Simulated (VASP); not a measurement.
Crystal: GeP.

```
Ge P
1.0
    -1.76679    1.76679    2.85890
     1.76679   -1.76679    2.85890
     1.76679    1.76679   -2.85890
Ge P
1 1
Direct
  0.00527 0.00527 0.00000
  0.42173 0.42173 0.00000
```

The cell comes from a database or a generator and needn't be the stable form of this composition.

```yaml
Program: VASP 6.6.1
Task: single point
Functional: PBE
Potentials_or_basis: VASP PAW PBE potentials, release 64 (Ge_d, P)
Cutoff: 520 eV
k_mesh: 11 × 11 × 11
Occupations: fermi-dirac, width 0.05 eV
Spin: no spin polarisation
```

On this cell: pressure 2.4 GPa; largest force 0.165 eV/Å; band gap on the k mesh none (metal or under the smearing width).

The same run follows on a disturbed copy (atoms moved at random, drawn with an rms of 0.05 Å):

```xyz
2
Lattice="-1.7668 1.7668 2.8589 1.7668 -1.7668 2.8589 1.7668 1.7668 -2.8589" Properties=species:S:1:pos:R:3 pbc="T T T"
Ge    0.0088    0.0148   -0.0033
P     0.0600    0.0116    2.4273
```

Question: What does the disturbed cell give?

Answer: The energy (extrapolated to zero smearing) moves by +3.5 meV/atom; pressure 1.9 GPa; largest force 0.302 eV/Å; band gap on the k mesh none (metal or under the smearing width).

Forces on the atoms (eV/Å):
```
Ge   0.194 -0.013  0.231
P   -0.194  0.013 -0.231
```

Stress tensor (GPa, compression positive):
```
 3.27 -0.04 -0.45
-0.04  3.24  0.03
-0.45  0.03 -0.67
```

Timing: of two timed runs behind this (PBE single point; inputs of 2 atoms), the shorter took 2.1 min of wall time and the longer 8.5 min, on one MPI rank of AMD EPYC 7R43 (Zen 3). Launch command: `mpirun -np 1 vasp_std > vasp.out`. The hosts were shared with other jobs.
